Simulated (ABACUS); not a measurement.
Write the native input for ABACUS 3.10.1 that does the following.

* Task: single point
* Functional: PBEsol
* Potentials or basis: PseudoDojo NC SR 0.4.1 PBEsol standard
* Cutoff: 1143 eV
* Density cutoff: 4572 eV
* Basis: plane waves
* k mesh: 7 × 7 × 6
* Occupations: fermi-dirac, width 0.05 eV
* Spin: no spin polarisation
* Radial cutoff of the potentials (pseudo_rcut): 7 bohr
* SCF threshold on the density: 1e-08
* Max SCF steps: 100
* Eigensolver: dav
* Mixing: broyden
* Mixing share: 0.7
* Symmetry key: 1

The system is TiP.

```xyz
4
Lattice="4.2339 0.0000 0.0000 -2.1170 3.6667 0.0000 0.0000 0.0000 4.8709" Properties=species:S:1:pos:R:3 pbc="T T T"
Ti    0.0050    2.4562    1.1439
Ti    2.1099    1.2188    3.6399
P     2.1202    1.2608    1.2327
P    -0.0397    2.4430    3.6649
```

The cell comes from a database or a generator and needn't be the stable form of this composition.

The cell isn't the ideal one: atoms moved at random, drawn with an rms of 0.05 Å.

The input as run:

INPUT

```
INPUT_PARAMETERS
suffix              TiP
calculation         scf
basis_type          pw
pseudo_dir          ./
symmetry            1
dft_functional      pbesol
ecutwfc             84
pseudo_rcut         7
nspin               1
nbands              21
ks_solver           dav
smearing_method     fd
smearing_sigma      0.00367493
scf_thr             1e-08
scf_nmax            100
mixing_type         broyden
mixing_beta         0.7
cal_force           1
cal_stress          1
out_chg             1
out_pot             2
out_elf             1
```

STRU

```
ATOMIC_SPECIES
Ti 47.8670 Ti.upf
P 30.9738 P.upf

LATTICE_CONSTANT
1.8897261246

LATTICE_VECTORS
4.2339101657 0.0000000000 0.0000000000
-2.1169550828 3.6666737608 0.0000000000
0.0000000000 0.0000000000 4.8709240000

ATOMIC_POSITIONS
Direct

Ti
0.0
2
0.3361270000 0.6698800000 0.2348440000 1 1 1
0.6645430000 0.3324100000 0.7472790000 1 1 1

P
0.0
2
0.6726920000 0.3438490000 0.2530630000 1 1 1
0.3237520000 0.6662610000 0.7524110000 1 1 1
```

KPT

```
K_POINTS
0
Gamma
7 7 6 0 0 0
```

Potentials or basis: PseudoDojo NC SR 0.4.1 PBEsol standard, plane waves.

The run is started by

```bash
$ OMP_NUM_THREADS=1 mpirun -np 4 abacus > log
```

Results of the run:

```json
{"Pressure": "-3.3 GPa", "Largest force": "1.063 eV/Å", "Band gap on the k mesh": "none (metal or under the smearing width)"}
```

Caveat: there are fewer bands than atomic start orbitals, so a level may be missed at k points of high symmetry.

It took 100 s on 4 MPI ranks on Intel(R) Xeon(R) 6975P-C (Granite Rapids) (shared host), peak memory 0.68 GiB a rank.
